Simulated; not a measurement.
Wanted: the native input for a run.

| Item | Value |
| --- | --- |
| Task | single point |
| Functional | PBEsol |
| Potentials or basis | all-electron LAPW, scalar-relativistic |
| Cutoff | 196 eV (chosen from the basis error) |
| Basis error allowed | 0.001 eV/atom |
| k mesh | 8 × 8 × 8 |
| Occupations | fermi-dirac, width 0.05 eV |
| Spin | no spin polarisation |

The system is YCl.

```
CELL_PARAMETERS angstrom
1.87615 1.08320 9.17500
-1.87615 1.08320 9.17500
0.00000 -2.16639 9.17500
ATOMIC_POSITIONS crystal
Y 0.78317 0.78317 0.78317
Y 0.21683 0.21683 0.21683
Cl 0.61170 0.61170 0.61170
Cl 0.38830 0.38830 0.38830
```

The input as run:

input.yaml

```yaml
crystal:
  lattice:
    - [1.87615, 1.0831957075, 9.175]
    - [-1.87615, 1.0831957075, 9.175]
    - [0.0, -2.1663914151, 9.175]
  atoms:
    - { symbol: "Y", position: [0.78317, 0.78317, 0.78317] }
    - { symbol: "Y", position: [0.21683, 0.21683, 0.21683] }
    - { symbol: Cl, position: [0.6117, 0.6117, 0.6117] }
    - { symbol: Cl, position: [0.3883, 0.3883, 0.3883] }
kpoints:
  mp_grid: { grid: [8, 8, 8] }
scf:
  occupations: { method: fermi_dirac, width: 0.05 }
hamiltonian:
  xc: pbesol
  pseudopotentials: { kind: all_electron, lapw: { basis_error: 0.001 } }
output:
  forces: true
  stress: true
  eigenvalues: true
  populations: true
```

Potentials or basis: all-electron LAPW, scalar-relativistic.

Launch:

```sh
$ dft run input.yaml --threads 2 --pin off --max-ram 8192MiB --backend cpu --events-out ev --progress --plain --runs-dir out
```

It gave:

```json
{
  "Pressure": "-0.6 GPa",
  "Largest force": "0.145 eV/Å",
  "Band gap on the k mesh": "none (metal or under the smearing width)",
  "Loewdin charges": "Y +0.35; Cl -0.23 e"
}
```

Caveat: the atomic charges don't sum to the cell's charge.

Run time: 35 s on 2 threads of Intel(R) Xeon(R) Platinum 8375C CPU @ 2.90GHz (Ice Lake) (shared host), peak memory 0.65 GiB.
